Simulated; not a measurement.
# A series in volume scale on TlF

Periodic Kohn-Sham DFT of a crystal at fixed atoms, scaled to volume_scale times the given cell; pressure positive in compression, energy less spherical unpolarised free atoms, largest_vzz the field gradient of largest size among the nuclei. The results are calculated, by an electronic-structure code.

The cell before it is scaled or strained (space group I4/mmm, No. 139):
```
TlF
1.0
     -1.8855     1.8855     3.0575
      1.8855    -1.8855     3.0575
      1.8855     1.8855    -3.0575
Tl F
1 1
Direct
  0.00000 0.00000 0.00000
  0.50000 0.50000 0.00000
```

Settings of every row: method all-electron LAPW; functional PBE; relativity scalar; k mesh 10x10x10; filling fermi-dirac; smearing width 0.02 eV; basis error target 0.25 meV/atom; nucleus gaussian.

Atom start moment: 0 on all atoms.

Limits: no spin-orbit coupling on heavy atoms.

| row | volume scale | V (Å³/atom) | pressure (GPa) | energy less free atoms (eV/atom) |
| --- | --- | --- | --- | --- |
| 1 | 0.9405 | 20.446 | 6.572 | -3.6419 |
| 2 | 0.98 | 21.305 | 4.359 | -3.671 |
| 3 | 1 | 21.739 | ? | ? |
| 4 | 1.02 | 22.174 | 2.565 | -3.6896 |
| 5 | 1.06 | 23.044 | 1.127 | -3.6995 |

Question: what pressure and energy less free atoms should row 3 give?

Worked fit of pressure. Take u = (V_r/V)^(2/3) − 1 with V_r = 21.739 Å³ an atom, which is twice the finite (Eulerian) strain; such expansions in the strain, on which the Birch-Murnaghan equation of state is built, carry the rest volume and the bulk modulus. The shown rows have u = 0.04173, 0.01353, -0.01312, -0.03812. Least squares give pressure = 3.4131 + 67.455 × u + 197.05 × u² GPa; a straight line predicts inner rows, each left out in turn, worse (root mean square 0.2 against 0.0065 GPa). The rows lie off it by 0.001, -0.003, 0.003, -0.001. The withheld row has u = 0, so the fit gives 3.4131 + 67.455 × (0) + 197.05 × (0)² = 3.413 GPa.

The calculation gave 3.412 GPa. The fit lies 0.001 GPa (0.018 % of the column's range) above it, one unit of the last digit.

Worked fit of energy less free atoms. Take u = (V_r/V)^(2/3) − 1 with V_r = 21.739 Å³ an atom, which is twice the finite (Eulerian) strain; such expansions in the strain, on which the Birch-Murnaghan equation of state is built, carry the rest volume and the bulk modulus. The shown rows have u = 0.04173, 0.01353, -0.01312, -0.03812. Least squares give energy less free atoms = −3.68151 + 0.6993 × u + 5.976 × u² eV/atom; a straight line predicts inner rows, each left out in turn, worse (root mean square 0.006 against 0.00011 eV/atom). The rows lie off it by 0.0000, 0.0000, 0.0001, 0.0000. The withheld row has u = 0, so the fit gives −3.68151 + 0.6993 × (0) + 5.976 × (0)² = -3.6815 eV/atom.

The calculation gave -3.6815 eV/atom. The fit meets it to the printed digit.

Cost: 5 timed runs behind this (inputs of 2 atoms) took 19 to 27 s of wall time each (median 21 s), on one thread of Intel Xeon 6975P-C (Granite Rapids). Launch command: `dft run input.yaml --threads 1 --pin off --max-ram 2048MiB --backend cpu --events-out ev --progress --plain --runs-dir out`. The hosts were shared, and the program was a development build.
